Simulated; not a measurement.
## A series in volume scale on Si

All results are calculated. Free energy against uniform scaling of the volume at fixed shape and fractions; periodic cell, basis, potentials, k mesh and filling as listed.

The cell before it is scaled or strained (space group I4_1/amd, No. 141):
```
Si
1.0
     -2.3714     2.3714     1.3293
      2.3714    -2.3714     1.3293
      2.3714     2.3714    -1.3293
Si
2
Direct
  0.25000 0.75000 0.50000
  0.50000 0.50000 0.00000
```

Settings of every row: functional PBE; dispersion none; potentials PAW; wave cutoff 435.38 eV; density cutoff 1741.5 eV; k mesh 12x12x12; k shift 0x0x0; occupations cold; smearing width 0.15 eV; spin none.

Limits: coarse k mesh, up to 40 meV an atom off; the cell comes from a prototype or a list of computed structures and needn't be the stable phase.

```
row  volume scale  V (Å³/atom)  energy above lowest point (meV/atom)
  1           0.9       13.456                                 104.1
  2         0.925       13.829                                  64.4
  3          0.95       14.203                                  35.5
  4         0.975       14.577                                     ?
  5             1       14.951                                   4.4
  6         1.025       15.325                                     0
  7          1.05       15.698                                   1.8
  8         1.075       16.072                                   9.1
  9           1.1       16.446                                  21.2
```

Question: what energy above lowest point should row 4 give?

Worked fit of energy above lowest point. Take u = (V_r/V)^(2/3) − 1 with V_r = 15.138 Å³ an atom, which is twice the finite (Eulerian) strain; such expansions in the strain, on which the Birch-Murnaghan equation of state is built, carry the rest volume and the bulk modulus. The shown rows have u = 0.08169, 0.06215, 0.04342, 0.00832, -0.00815, -0.02393, -0.03913, -0.05375. Least squares give energy above lowest point = 1.34 + 262.7 × u + 11921 × u² + 3158 × u³ meV/atom; a parabola predicts inner rows, each left out in turn, worse (root mean square 0.25 against 0.065 meV/atom). The rows lie off it by 0.0, -0.1, 0.0, 0.0, 0.0, 0.0, 0.0, 0.0. Its lowest point lies at u = -0.0111, or V = 15.39 Å³ an atom, and the curvature there gives the bulk modulus at fixed shape and fractions, B = (4/9)(1 + u)² E″(u)/V = 107 GPa. Letting shape and atoms relax would as a rule lower it, by much in layered, chain or molecular crystals. The withheld row has u = 0.0255, so the fit gives 1.34 + 262.7 × (0.0255) + 11921 × (0.0255)² + 3158 × (0.0255)³ = 15.8 meV/atom.

The calculation gave 15.9 meV/atom. The fit lies 0.1 meV/atom (0.096 % of the column's range) below it, one unit of the last digit.

Timing: 9 timed runs behind this (inputs of 2 atoms) took 2 to 3.5 s of wall time each (median 2.4 s), on one thread of Intel Xeon Platinum 8259CL (Skylake/Cascade Lake). The hosts were shared with other jobs. The program was a development build.
